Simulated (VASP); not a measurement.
The system is LiHF2.

```xyz
4
Lattice="1.4670 0.8470 4.3667 -1.4670 0.8470 4.3667 0.0000 -1.6939 4.3667" Properties=species:S:1:pos:R:3 pbc="T T T"
F     0.0000    0.0000    7.6858
F     0.0000    0.0000    5.4143
Li    0.0000    0.0000    0.0000
H     0.0000    0.0000    6.5500
```

The cell comes from a database or a generator and needn't be the stable form of this composition.

```yaml
Program: VASP 6.6.1
Task: single point
Functional: LDA
Potentials_or_basis: VASP PAW LDA potentials, release 64 (F, Li_sv, H)
Cutoff: 900 eV
k_mesh: 6 × 6 × 6
Occupations: gaussian, width 0.02 eV
Spin: no spin polarisation
```

On this cell: pressure -1.8 GPa; largest force 0.272 eV/Å; band gap on the k mesh 8.05 eV, indirect (least direct gap 8.26 eV).

The same run follows on a disturbed copy (grid = ENCUT=900 k=6x6x6 ISMEAR=0 SIGMA=0.02 PREC=Accurate EDIFF=1e-08 LREAL=False ADDGRID=False LASPH=True; atoms moved at random, drawn with an rms of 0.1 Å):

```xyz
4
Lattice="1.4670 0.8470 4.3667 -1.4670 0.8470 4.3667 0.0000 -1.6939 4.3667" Properties=species:S:1:pos:R:3 pbc="T T T"
F     0.1176   -0.0043    7.7510
F    -0.0877   -0.0407    5.3308
Li   -0.0210    0.0974   -0.0308
H    -0.0175   -0.0317    6.5834
```

Q: What changes?

A: The energy moves by +49.8 meV/atom; pressure -4.8 GPa; largest force 2.052 eV/Å; band gap on the k mesh 7.36 eV, indirect (least direct gap 7.49 eV).

Forces in eV/Å, atoms in the order of the input:
```
F   -0.658  0.115 -1.941
F    0.187  0.246  1.861
Li   0.277 -0.409  0.319
H    0.194  0.048 -0.239
```

Stress tensor (GPa, compression positive):
```
  0.22  -0.47   1.29
 -0.47   0.20   0.28
  1.29   0.28 -14.90
```

A k mesh can miss the band edges.

Cost: of two timed runs behind this (LDA single point; inputs of 4 atoms), the shorter needed 43 s of wall time and the longer 2.3 min, on one MPI rank of Intel Xeon Platinum 8559C (Emerald Rapids). Launch command: `mpirun -np 1 vasp_std > vasp.out`. The hosts were shared, so the times are rough.
